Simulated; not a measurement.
Single points with PBE, PAW, spin-restricted, at the geometries given.

Problem. Which of them gave these results: no gap, pressure 2.0 GPa, largest force 0.05 eV/Å, largest positive Bader charge +1.31 e?
A.
RbCuO2 (420 eV, 8×8×6 mesh on the cell that ran, as a rule the primitive one, fermi-dirac 0.1 eV)
Space group Cmcm (No. 63). a = 4.809 Å, b = 12.092 Å, c = 5.462 Å, α = 90.00°, β = 90.00°, γ = 90.00°
```tsv
atom	site	symmetry	x	y	z
Cu	4c	m2m	0.0000	0.0000	0.7500
O	8f	m..	0.0000	0.1040	0.5000
Rb	4c	m2m	0.0000	0.3080	0.7500
```
B.
SrGa4 (420 eV, 8×8×8 mesh on the cell that ran, as a rule the primitive one, fermi-dirac 0.1 eV)
Space group I4/mmm (No. 139). a = 4.431 Å, b = 4.431 Å, c = 10.691 Å, α = 90.00°, β = 90.00°, γ = 90.00°
| atom | site | symmetry | x | y | z |
| --- | --- | --- | --- | --- | --- |
| Sr | 2a | 4/mmm | 0.0000 | 0.0000 | 0.0000 |
| Ga | 4d | -4m2 | 0.5000 | 0.0000 | 0.7500 |
| Ga | 4e | 4mm | 0.5000 | 0.5000 | 0.8830 |
C.
ZrGe2 (420 eV, 8×8×8 mesh on the cell that ran, as a rule the primitive one, fermi-dirac 0.1 eV)
```
Ge Zr
1.0
     3.84432    0.00000    0.00000
     1.92216   -7.59622    0.00000
     0.00000    0.00000   -3.81520
Ge Zr
4 2
Direct
  0.75000 0.50000 0.75000
  0.25000 0.50000 0.25000
  0.44100 0.11800 0.75000
  0.55900 0.88200 0.25000
  0.10600 0.78800 0.75000
  0.89400 0.21200 0.25000
```

Solution. B. The others gave RbCuO2: gap 0.85 eV, -0.3 GPa; ZrGe2: no gap, -0.4 GPa.

Origins: SrGa4, a database entry at a rescaled volume; RbCuO2, a database entry at a rescaled volume; ZrGe2, a database entry at a rescaled volume.

Timing: 3 timed runs behind this (inputs of 5 to 8 atoms) needed 47 to 84 s of wall time each, on one thread (processor not recorded). The program was a development build.
